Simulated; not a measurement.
**W: from pressures at one cell to lattice constants**

```
W
1.0
    -1.59730    1.59730    1.59730
     1.59730   -1.59730    1.59730
     1.59730    1.59730   -1.59730
W
1
Direct
  0.00000 0.00000 0.00000
```

The cell is a measured one (Crystallography Open Database entry 9006499); the temperature and pressure of the measurement aren't taken into account, and nothing was relaxed. It was measured hot, at 2171 K.

Spin–orbit coupling is left out, though it moves levels of the heavy atoms by tenths of an eV or more.

All-electron LAPW, scalar-relativistic.

The runs use a Γ-centred 14×14×14 k mesh, Fermi–Dirac smearing of 0.03 eV, basis error target 1 meV/atom, no spin polarisation.

With PBE, a Birch–Murnaghan fit over five volumes gives V0 = 16.16 Å³/atom, B0 = 301.2 GPa and B0′ = 3.81. At the listed cell (16.30 Å³/atom) the functionals give these pressures:

```json
{"functional": "PBE", "P (GPa)": "-2.50"}
{"functional": "LDA", "P (GPa)": "-16.34"}
{"functional": "PBEsol", "P (GPa)": "-10.85"}
{"functional": "r²SCAN", "P (GPa)": "-7.03"}
```

Taking the stiffness at this cell, B = B0 + B0′P = 291.7 GPa, to hold for all functionals, estimate each one's zero-pressure volume for this shape.

Murnaghan's form from the cell, V0 = V (1 − B0′P/B)^(−1/B0′), gives LDA 15.49, PBEsol 15.74, r²SCAN 15.93 Å³/atom, against 16.16 for PBE; in length, LDA -1.4 %, PBEsol -0.9 %, r²SCAN -0.5 % from PBE. Each functional's own stiffness differs, by 20 to 30 % at times, and the shifts of volume are uncertain by as much.

A second LDA run at V/V(cell) = 0.96 gives -4.87 GPa. Use both LDA points to improve its estimate.

The mean modulus over that step is −ΔP/Δln V = 281 GPa. A Murnaghan curve with the same B0′ through both points has B0 = 322 GPa and V0 = 15.41 Å³/atom, which replaces the first estimate of 15.49.

Timing: 9 timed runs behind this needed 11 to 19 s of wall time each (median 14 s), on one thread of Arm Neoverse V1 (where recorded). Launch command of the longest: `dft run input.yaml --threads 1 --pin off --max-ram 2048MiB --backend cpu --events-out ev --progress --plain --runs-dir out`. Some hosts were shared, and the program was a development build.
